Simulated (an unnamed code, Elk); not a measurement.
## ScAg: Kohn–Sham core eigenvalues

```xyz
2
Lattice="3.4120 0.0000 0.0000 0.0000 3.4120 0.0000 0.0000 0.0000 3.4120" Properties=species:S:1:pos:R:3 pbc="T T T"
Sc    1.7060    1.7060    1.7060
Ag    0.0000    0.0000    0.0000
```

Atoms are numbered in the order listed.

The conventional cell has a = 3.412 Å, b = 3.412 Å, c = 3.412 Å, α = 90.00°, β = 90.00°, γ = 90.00°. Sc (atom 1) is surrounded by 8 Ag at 2.95 Å. Ag (atom 2) is surrounded by 8 Sc at 2.95 Å.

The cell is COD entry 1509537, as deposited and not checked against the literature; nothing was relaxed.

Method: Elk 11.2.3 with local patches, DFT, PBE, all-electron APW+lo, Dirac cores, scalar-relativistic bands.

Numerical set-up: a Γ-centred 10×10×10 k mesh, Fermi–Dirac smearing of 0.0544 eV, R·Kmax = 8 on the mean sphere radius, lmax = 10, no spin polarisation; the unnamed code's LAPW agrees with Elk's plain run of this crystal in finding no gap (where the two part, Elk's levels and gaps are left out).

Levels are Kohn–Sham eigenvalues in eV below the Fermi level. Cores are solved by the Dirac equation on point nuclei, without Breit or QED terms; the bands are scalar-relativistic. These are initial-state values: measured binding energies are usually larger (except deep s levels of the heaviest atoms), while splittings and shifts carry over better.

Sc1 (sphere radius 2.40 bohr, 19.05 e inside): 1s 4391.6, 2s 469.34, 2p1/2 386.36, 2p3/2 381.72
Ag2 (sphere radius 2.60 bohr, 46.07 e inside): 1s 25313.9, 2s 3724.5, 2p1/2 3461.0, 2p3/2 3285.6, 3s 681.10, 3p1/2 576.28, 3p3/2 545.33, 3d3/2 359.82, 3d5/2 353.59

(1) What are the spin–orbit splittings of the core shells of Ag2?

Shifts from these values (positive: deeper below the Fermi level) under changes of the run:

| change | Sc1 1s (eV) | Sc1 2p3/2 (eV) | Ag2 1s (eV) | Ag2 3d5/2 (eV) |
| --- | --- | --- | --- | --- |
| volume scaled by 1.05 | +0.17 | +0.16 | -0.13 | -0.14 |
| functional revPBE | +0.59 | +0.01 | +1.07 | -0.02 |
| volume scaled by 0.95 | -0.19 | -0.18 | +0.14 | +0.16 |
| functional PBEsol | -5.70 | -0.34 | -14.13 | 0.00 |

Answers

(1) 2p 175.4 eV, 3p 30.9 eV, 3d 6.2 eV.

Wall time with 2 atoms in the input: unnamed code, 29 s, on one thread of Arm Neoverse N1 or Arm Neoverse V1 (where recorded). Time covers all that its run computed. Some hosts were shared, so times are rough. The unnamed code was a development build.
